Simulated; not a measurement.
**NbC: response to strain**

NbC is deformed so: equal xy, yz and zx engineering shear strains of -2 %. What stress and forces result, by LAPW, PAW and all-electron datasets made for the crystal?

Program: an electronic-structure code. Level of theory: DFT PBEsol, scalar-relativistic. These are calculated values, not measurements.

### 1 The system as given

It takes space group Fm-3m (No. 225, cubic). Conventional cell: a = 4.400 Å, b = 4.400 Å, c = 4.400 Å, α = 90.00°, β = 90.00°, γ = 90.00°. Around Nb (site symmetry m-3m) lie 6 C at 2.20 Å. C (site symmetry m-3m) has 6 Nb at 2.20 Å as nearest neighbours.

As a file:

```cif
data_structure
_symmetry_space_group_name_H-M 'Fm-3m'
_symmetry_Int_Tables_number 225
_cell_length_a 4.4000
_cell_length_b 4.4000
_cell_length_c 4.4000
_cell_angle_alpha 90.000
_cell_angle_beta 90.000
_cell_angle_gamma 90.000
_cell_volume 85.18
loop_
_atom_site_label
_atom_site_type_symbol
_atom_site_symmetry_multiplicity
_atom_site_Wyckoff_symbol
_atom_site_fract_x
_atom_site_fract_y
_atom_site_fract_z
_atom_site_occupancy
Nb1 Nb 4 a 0.00000 0.00000 0.00000 1
C1 C 4 b 0.50000 0.00000 0.00000 1
```

The file gives the conventional cell by its symmetry; the runs use the cell typed in the input.

Atoms are numbered in the order of the input: Nb1, C2.

### 2 The deformed structure

Space group Fm-3m before, R-3m after.

### 3 LAPW, all electrons

Contents of input.yaml:

```yaml
crystal:
  lattice:
    - [-0.044, 2.178, 2.178]
    - [2.178, -0.044, 2.178]
    - [2.178, 2.178, -0.044]
  atoms:
    - { symbol: Nb, position: [0.0, 0.0, 0.0] }
    - { symbol: C, position: [0.5, 0.5, 0.5] }
kpoints:
  mp_grid: { grid: [14, 14, 14] }
  band_path:
    path:
      - [0.0, 0.0, 0.0]
      - [0.5, 0.5, 0.5]
      - [0.2551801333, 0.5, 0.7448198667]
      - [-0.2551801333, 0.2551801333, 0.5]
      - [0.0, 0.0, 0.5]
      - [0.0, 0.0, 0.0]
      - [-0.3775900666, 0.0, 0.3775900666]
      - [0.0, 0.3775900666, 0.6224099334]
      - [0.0, 0.5, 0.5]
    npoints: 5
scf:
  occupations: { method: fermi_dirac, width: 0.05 }
hamiltonian:
  xc: pbesol
  pseudopotentials: { kind: all_electron, lapw: { basis_error: 0.001 } }
output:
  forces: true
  stress: true
  eigenvalues: true
```

The run is started by

```console
dft run input.yaml --threads 1 --pin off --max-ram 3072MiB --backend cpu --events-out ev --progress --plain --runs-dir out
```

### 4 PAW with frozen cores

Contents of input.yaml:

```yaml
crystal:
  lattice:
    - [-0.044, 2.178, 2.178]
    - [2.178, -0.044, 2.178]
    - [2.178, 2.178, -0.044]
  atoms:
    - { symbol: Nb, position: [0.0, 0.0, 0.0] }
    - { symbol: C, position: [0.5, 0.5, 0.5] }
kpoints:
  mp_grid: { grid: [14, 14, 14] }
scf:
  occupations: { method: fermi_dirac, width: 0.05 }
hamiltonian:
  xc: pbesol
  pseudopotentials: { kind: paw }
output:
  forces: true
  stress: true
  eigenvalues: true
  efg: { contact_densities: true }
```

### 5 All-electron PAW on datasets made for the crystal

input.yaml, as its differences from that of step 4:

```diff
@@ -14,3 +14,3 @@
   xc: pbesol
-  pseudopotentials: { kind: paw }
+  pseudopotentials: { kind: all_electron, datasets: crystal }
 output:
```

(Steps that only read results are left out.)

What does the calculation give? Wanted: pressure; largest shear or deviatoric stress.

**Answer**, as computed:

| quantity | value |
| --- | --- |
| pressure | LAPW 11.71, PAW 11.76, crystal datasets 11.71 GPa |
| largest shear or deviatoric stress (LAPW) | 3.65 GPa |

In words: The largest part of the stress beyond the pressure is 3.65 GPa in size; the atoms are carried along and not relaxed. No run of the undeformed cell stands beside it, so the pressure holds what the given cell had before the change. PAW: stress within 0.05 GPa of LAPW. Crystal datasets: stress within 0.01 GPa of LAPW.

Time and hardware: 3 timed runs behind this (inputs of 2 atoms) took 7.3 to 61 s of wall time each, on one thread of Arm Neoverse V2. The hosts were shared, so the times are rough. The program was a development build.
